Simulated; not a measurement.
A 7-atom cell of Al₂Te₅ (C2/m) from a materials database at its r2SCAN+rVV10 geometry, run at 3 levels of theory. No magnetic order and no zero-point or thermal motion.

The PBE+SOC input:
```yaml
crystal:
  lattice:
    - [6.8433080077, -2.0865563555, 0.0504290971]
    - [6.8433080077, 2.0865563555, 0.0504290971]
    - [-5.9924724189, 0.0, 7.9096796312]
  atoms:
    - { symbol: Al, position: [0.3725551207, 0.3725551207, 0.5969355073] }
    - { symbol: Al, position: [0.6274448793, 0.6274448793, 0.4030644927] }
    - { symbol: Te, position: [0.5884874232, 0.5884874232, 0.8754682243] }
    - { symbol: Te, position: [0.4115125768, 0.4115125768, 0.1245317757] }
    - { symbol: Te, position: [0.0, 0.0, 0.0] }
    - { symbol: Te, position: [0.1819537512, 0.1819537512, 0.607241236] }
    - { symbol: Te, position: [0.8180462488, 0.8180462488, 0.392758764] }
kpoints:
  mp_grid: { grid: [6, 6, 4] }
  band_path:
    path:
      - [0.0, 0.0, 0.0]
      - [-0.2861768375, 0.2861768375, 0.0]
      - [-0.7138231625, -0.2861768375, 0.0]
      - [-0.5, -0.5, 0.0]
      - [-0.5, -0.5, 0.5]
      - [-0.7436612973, -0.2563387027, 0.5]
      - [-0.2563387027, 0.2563387027, 0.5]
      - [0.0, 0.0, 0.5]
      - [-0.5, 0.0, 0.5]
    npoints: 1
hamiltonian:
  xc: pbe
scf:
  occupations: { method: fermi_dirac, width: 0.02 }
  n_extra_bands: 10
magnetization:
  noncollinear: true
  spin_orbit: true
output:
  forces: true
  stress: true
  eigenvalues: true
```

Main results, then, where recorded, the levels near the gap in eV from the Fermi energy (columns number the bands from 0), one row a point of the path (Γ, C, C₂, Y₂, M₂, D, D₂, A, L₂):
```
Crystal: 7 atoms, lattice volume = 227.145 Å³
Symmetry: 4 space group operations + 4 with time reversal
Magnetic group: BNS 12.59 (UNI 66)
```
```
Basis set: ecut = 420 eV, 4381 PW (Γ), FFT grids on a1−a2, a2, a1+a3
k-points: 47 of 144
SCF converged after 9 iterations
Free energy (F): -35990.591919 eV
Fermi energy:    7.343335 eV
--- Forces (eV/Å), atoms counted from 1 ---
  atom   1  Al    -0.03956      0.00000      0.00119
  atom   2  Al      0.03956      0.00000    -0.00119
  atom   3  Te      0.14820      0.00000      0.08262
  atom   4  Te    -0.14820      0.00000    -0.08262
  atom   5  Te      0.00000      0.00000      0.00000
  atom   6  Te    -0.12565      0.00000      0.12191
  atom   7  Te      0.12565      0.00000    -0.12191
--- Stress (GPa, compression-positive) ---
        1.661132       0.000000       0.011066
        0.000000       1.515617       0.000000
        0.011067       0.000000       1.550571
  P = ⅓ Tr σ = 1.5758 GPa (15.758 kbar)
```
```tsv
band_80	band_81	band_82	band_83	band_84	band_85	band_86	band_87	band_88	band_89	band_90	band_91
-1.477	-1.477	-1.059	-1.059	-1.034	-1.034	0.996	0.996	1.348	1.348	1.642	1.642
-2.142	-2.142	-1.831	-1.831	-1.530	-1.530	0.990	0.990	1.345	1.345	2.134	2.134
-2.142	-2.142	-1.831	-1.831	-1.530	-1.530	0.990	0.990	1.345	1.345	2.134	2.134
-1.120	-1.120	-0.791	-0.791	-0.732	-0.732	0.547	0.547	0.738	0.738	1.352	1.352
-1.350	-1.350	-1.176	-1.176	-0.698	-0.698	0.436	0.436	0.797	0.797	1.352	1.352
-1.806	-1.806	-1.616	-1.616	-1.304	-1.304	1.334	1.334	1.617	1.617	1.788	1.788
-1.806	-1.806	-1.616	-1.616	-1.304	-1.304	1.334	1.334	1.617	1.617	1.788	1.788
-1.222	-1.222	-0.713	-0.713	-0.437	-0.437	0.798	0.798	0.853	0.853	1.513	1.513
-1.876	-1.876	-1.760	-1.760	-1.134	-1.134	1.133	1.133	1.340	1.340	1.776	1.776
```

The PBE+SOC gap is indirect, 0.87 eV (A to M₂), below the direct gap of 1.13 eV at M₂.

r2SCAN. Against the first input these blocks differ (the band path and keys that only write files left aside):
```yaml
hamiltonian:
  xc: r2scan
scf:
  occupations: { method: fixed }
  n_extra_bands: 5
```
(magnetization left out)

```
Basis set: ecut = 500 eV, 5771 PW (Γ), FFT grids on a1−a2, a2, a1+a3
k-points: 47 of 144
SCF converged after 7 iterations
Free energy (F): -36057.722995 eV
Fermi energy:    6.686607 eV
--- Forces (eV/Å), atoms counted from 1 ---
  atom   1  Al    -0.00587      0.00000    -0.00019
  atom   2  Al      0.00587      0.00000      0.00019
  atom   3  Te    -0.03758      0.00000    -0.02250
  atom   4  Te      0.03758      0.00000      0.02250
  atom   5  Te      0.00000      0.00000      0.00000
  atom   6  Te      0.03575      0.00000    -0.03464
  atom   7  Te    -0.03575      0.00000      0.03464
--- Stress (GPa, compression-positive) ---
        0.692104       0.000000      -0.001948
        0.000000       0.670570       0.000000
       -0.001937       0.000000       0.710751
  P = ⅓ Tr σ = 0.6911 GPa (6.911 kbar)
```
```tsv
band_40	band_41	band_42	band_43	band_44	band_45
-0.835	-0.714	-0.637	1.846	2.123	2.208
-1.677	-1.314	-1.198	1.751	2.038	2.970
-1.677	-1.314	-1.198	1.751	2.038	2.970
-0.553	-0.467	-0.297	1.338	1.640	1.845
-0.925	-0.474	-0.442	1.184	1.732	1.802
-1.383	-1.134	-0.950	2.066	2.399	2.599
-1.383	-1.134	-0.950	2.066	2.399	2.599
-0.636	-0.395	0.000	1.673	1.677	2.036
-1.417	-1.343	-0.747	1.877	2.161	2.537
```

r2SCAN gives an indirect gap of 1.18 eV, from A to M₂; the least direct gap is 1.62 eV at k = (-1/2, -1/2, 1/4). With the atoms held, the mean pressure is +0.69 GPa (compression positive).

HSE06. Against the first input these blocks differ (the band path and keys that only write files left aside):
```yaml
kpoints:
  mp_grid: { grid: [4, 4, 2] }
hamiltonian:
  xc: hse06
scf:
  occupations: { method: fixed }
  n_extra_bands: 5
```
(magnetization left out)

```
Basis set: ecut = 420 eV, 4381 PW (Γ), FFT grids on a1−a2, a2, a1+a3
k-points: 14 of 32
Exchange kernel: α = 0.2500, screened, ω = 0.2079 Å⁻¹, Wigner–Seitz truncation, v(0) = 1043.3245 eV·Å³, q-mesh 4×4×2
hybrid outer 1: dexx = +1.804e-2 eV, tail = 2.45e-4 eV
hybrid outer 2: dexx = +1.725e-6 eV, tail = 2.77e-8 eV, Δε = 2.07e-3 eV, ΔF = 1.83e-3 eV/Å
hybrid SCF converged: 2 outer / 12 inner (+5 warm-up)
Free energy (F): -36000.187604 eV
Fermi energy:    6.381106 eV
--- Forces (eV/Å), atoms counted from 1 ---
  atom   1  Al    -0.02435      0.00000      0.02146
  atom   2  Al      0.02435      0.00000    -0.02146
  atom   3  Te    -0.20335      0.00000      0.01097
  atom   4  Te      0.20335      0.00000    -0.01097
  atom   5  Te      0.00000      0.00000      0.00000
  atom   6  Te      0.11175      0.00000    -0.07682
  atom   7  Te    -0.11175      0.00000      0.07682
--- Stress (GPa, compression-positive) ---
        0.026332       0.000000       0.221130
        0.000000      -0.097444       0.000000
        0.221131       0.000000       0.235520
  P = ⅓ Tr σ = 0.0548 GPa (0.548 kbar)
```
```tsv
band_40	band_41	band_42	band_43	band_44	band_45
-0.730	-0.637	-0.626	2.263	2.520	2.698
-1.727	-1.277	-1.187	2.137	2.472	3.381
-1.727	-1.277	-1.187	2.137	2.472	3.381
-0.425	-0.368	-0.314	1.687	2.039	2.309
-0.979	-0.363	-0.310	1.547	2.140	2.268
-1.490	-1.055	-0.890	2.503	2.818	3.006
-1.490	-1.055	-0.890	2.503	2.818	3.006
-0.524	-0.295	0.000	2.023	2.084	2.513
-1.442	-1.377	-0.653	2.289	2.516	2.992
```

With HSE06 the valence top lies at A and the conduction bottom at M₂, 1.55 eV higher; the smallest vertical gap, at M₂, is 1.86 eV. The mean stress, +0.1 GPa, is small, and the program warns that its thresholds are loose for a hybrid's stress.

The hybrids run on coarser meshes, which limits their stresses and small splittings of levels.

Totals of different functionals, or with and without spin-orbit coupling, can't be compared.

Only the levels marked +SOC include spin-orbit coupling.

Cost: 6 timed runs behind this (inputs of 7 atoms) took 17 s to 3.5 min of wall time each (median 80 s), on 4 threads of Arm Neoverse V1. Of these: PBE band structure, 17 s; r2SCAN single point, 25 s; r2SCAN+rVV10 relaxation, 2.7 min; HSE06 single point, 3.5 min. Launch command: `dft run input.yaml --threads 4 --pin off --max-ram 5529MiB --backend cpu --events-out ev --progress --plain --runs-dir out`. This isn't a like-for-like benchmark. The hosts were shared, so the times are rough. The program was a development build.
